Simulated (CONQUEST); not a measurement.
TiClO:

```
Ti Cl O
1.0
     3.38000    0.00000    0.00000
     0.00000    3.79000    0.00000
     0.00000    0.00000    8.03000
Ti Cl O
2 2 2
Cartesian
  1.6900 0.0000 7.0503
  0.0000 1.8950 0.9797
  0.0000 0.0000 5.4604
  1.6900 1.8950 2.5696
  0.0000 0.0000 0.5220
  1.6900 1.8950 7.5080
```

* Program: CONQUEST 1.3
* Task: single point
* Functional: PBEsol
* Potentials or basis: PseudoDojo NC PBEsol, DZP, grid cutoff 150 Ha
* k mesh: 8 × 7 × 4
* Occupations: fermi-dirac, width 0.05 eV
* Spin: no spin polarisation

On this cell: pressure -1.1 GPa; largest force 1.853 eV/Å; band gap on the k mesh none (metal or under the smearing width).

The same run follows on a disturbed copy (atoms moved at random, drawn with an rms of 0.05 Å):

```
Ti Cl O
1.0
     3.38000    0.00000    0.00000
     0.00000    3.79000    0.00000
     0.00000    0.00000    8.03000
Ti Cl O
2 2 2
Direct
  0.50134 0.00526 0.87744
  0.00909 0.50458 0.11888
  0.98284 0.00366 0.68538
  0.50284 0.49749 0.32102
  0.99720 0.00608 0.06204
  0.49276 0.50543 0.93721
```

What does the disturbed cell give?

The energy (extrapolated to zero smearing) moves by +5.2 meV/atom; pressure -0.3 GPa; largest force 2.481 eV/Å; band gap on the k mesh none (metal or under the smearing width).

Forces on the atoms (eV/Å):
```
Ti  -0.503 -0.006  2.430
Ti  -0.158  0.038 -1.412
Cl   0.557  0.001 -1.850
Cl   0.069  0.019  0.847
O   -0.065 -0.044 -0.230
O    0.055  0.029  0.205
```

Stress tensor (GPa, compression positive):
```
-3.33  0.00 -1.37
 0.00 -1.50  0.08
-1.37  0.08  3.83
```

Caveats: the cell's inner coordinates are idealised or old, which leaves forces on the atoms; the basis of atomic orbitals isn't converged, which shifts pressures, moduli and gaps; semilocal functionals often make such compounds metallic where correlation or magnetic order opens a gap, which also shifts bond lengths; this functional lacks dispersion, which binds the layers, so the pressure and a relaxed spacing across them are unreliable (some runs).

Of two timed runs behind this (PBEsol single point), the shorter took 2.3 min of wall time and the longer 3.7 min, on one thread of Intel Xeon Platinum 8488C (Sapphire Rapids). Launch command: `OMP_NUM_THREADS=1 Conquest`. The hosts were shared, so the times are rough.
